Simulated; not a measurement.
SnP under pressure

These are results of DFT PBE, scalar-relativistic, plane waves, PAW, not measurements. Settings: 420 eV cutoff, 16×16×16 k-mesh, Gaussian smearing of 0.10 eV, no spin polarisation.

The relaxed crystal:

```yaml
crystal:
  lattice:
    - [-1.93289, 1.93289, 3.05221]
    - [1.93289, -1.93289, 3.05221]
    - [1.93289, 1.93289, -3.05221]
  atoms:
    - { symbol: Sn, position: [0.99817, 0.99817, 0.00000] }
    - { symbol: P, position: [0.42983, 0.42983, 0.00000] }
```

Cell and atoms are relaxed at each pressure within the symmetry of the start, at zero temperature, so transitions that lower the symmetry aren't seen. The k-mesh given is that at zero pressure and may differ at others. a, b and c are the lengths of the cell vectors above.

A cell with an odd number of electrons and no spin polarisation is a metal by construction and may be lower with spin.

| P (GPa) | V (Å³/atom) | V/V0 | a (Å) | b (Å) | c (Å) |
| --- | --- | --- | --- | --- | --- |
| -3 | 24.27 | 1.064 | 4.205 | 4.205 | 4.205 |
| 0 | 22.81 | 1.000 | 4.097 | 4.097 | 4.097 |
| 3 | 21.70 | 0.952 | 4.012 | 4.012 | 4.012 |
| 8 | 20.00 | 0.877 | 3.839 | 3.839 | 3.839 |
| 15 | 18.90 | 0.829 | 3.767 | 3.767 | 3.767 |
| 30 | 17.28 | 0.757 | 3.656 | 3.656 | 3.656 |
| 60 | 15.32 | 0.672 | 3.513 | 3.513 | 3.513 |

(1) Does the structure keep its space group?

## Answers

(1) No: I4mm (107) at -3 GPa, I4mm (107) at 0 GPa, I4mm (107) at 3 GPa, Fm-3m (225) at 8 GPa, Fm-3m (225) at 15 GPa, Fm-3m (225) at 30 GPa, Fm-3m (225) at 60 GPa.

Run times: 7 of the runs behind this (inputs of 2 atoms) needed 15 s to 2.5 min of wall time each (median 83 s), on one thread of Arm Neoverse V2 (where recorded). Of these: PBE cell relaxation, 1.9 min. Some hosts were shared, so the times are rough. The program was a development build.
